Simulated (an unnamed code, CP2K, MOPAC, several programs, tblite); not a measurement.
Energy against volume for a 10-atom cell of In2O3 started from a crystallographic database, at fixed shape and fractional coordinates, computed by several methods (PBE and r2SCAN, where shown, with plane waves in the unnamed code); the cell shown is that of r2SCAN. With free coordinates or axes held, a curve is too stiff, and on another method's shape its minimum isn't the method's own volume. The symmetry is R-3c (No. 167, trigonal); a = 5.508 Å, c = 14.560 Å in the conventional setting, 12.75 Å³ an atom. In has 6 O at 2.13–2.26 Å; O has 4 In at 2.13–2.26 Å. No spin polarisation and no zero-point or thermal motion. Energies count from each curve's lowest point; fits are third-order Birch-Murnaghan.

```xyz
10
Lattice="2.7539 1.5900 4.8535 -2.7539 1.5900 4.8535 0.0000 -3.1799 4.8535" Properties=species:S:1:pos:R:3 pbc="T T T"
In    0.0000    0.0000    5.1993
In    0.0000    0.0000    2.0809
In    0.0000    0.0000    9.3611
In    0.0000    0.0000   12.4795
O    -1.1203    1.5900    8.4936
O    -0.8168   -1.7652    8.4936
O     1.9371    0.1752    8.4936
O     1.1203   -1.5900    6.0668
O     0.8168    1.7652    6.0668
O    -1.9371   -0.1752    6.0668
```

PBE/DZVP (CP2K), on the shape of the cell shown:

| V (Å³/atom) | E (meV/atom) |
| --- | --- |
| 11.221 | 248.03 |
| 11.986 | 94.15 |
| 12.751 | 18.84 |
| 13.516 | 0.00 |
| 14.281 | 22.10 |

V₀ = 13.44 Å³ an atom and B₀ = 154 GPa.

Question: PBE/SZV (CP2K), on the shape of the cell shown, gives
```tsv
V (Å³/atom)	E (meV/atom)
11.221	421.12
11.986	206.50
12.751	79.95
13.516	16.95
14.281	0.00
```
What equilibrium volume and bulk modulus follow?

Answer: V₀ = 14.24 Å³ an atom and B₀ = 132 GPa. The lowest point lies at an end of the range, so the fit is barely bracketed.

PM7 (MOPAC), on the shape of the cell shown, as a cluster of 120 atoms at the zone centre:
```tsv
V (Å³/atom)	E (meV/atom)
11.221	72.06
11.986	0.00
12.751	13.88
13.516	95.23
14.281	221.05
```
The points scatter about the fit by more than 0.3 meV an atom, so no fit is quoted.

Question: PBE, on the shape of its own relaxed cell, gives
```
V (Å³/atom)  E (meV/atom)
     12.446         25.80
     12.844          6.13
     13.241          0.00
     13.638          5.43
     14.035         20.59
```
What equilibrium volume and bulk modulus follow?

Answer: V₀ = 13.24 Å³ an atom and B₀ = 154 GPa.

GFN2-xTB (tblite), on the shape of the cell shown, as a cluster of 120 atoms at the zone centre:
```csv
V (Å³/atom),E (meV/atom)
11.221,20.09
11.986,0.00
12.751,13.63
13.516,49.26
14.281,102.08
```
This method gives a far smaller gap than DFT in a full basis, or none.
V₀ = 12.02 Å³ an atom and B₀ = 106 GPa.

No spin-orbit coupling is included; it can move band edges with weight on the heavy atoms by tenths of an eV.

Wall-clock times: PBE single point in the unnamed code (5 runs, 10 atoms), 1.9 to 2.2 s each on 2 threads. They ran on Intel Xeon 6975P-C (Granite Rapids). The hosts were shared with other jobs. The unnamed code was a development build.
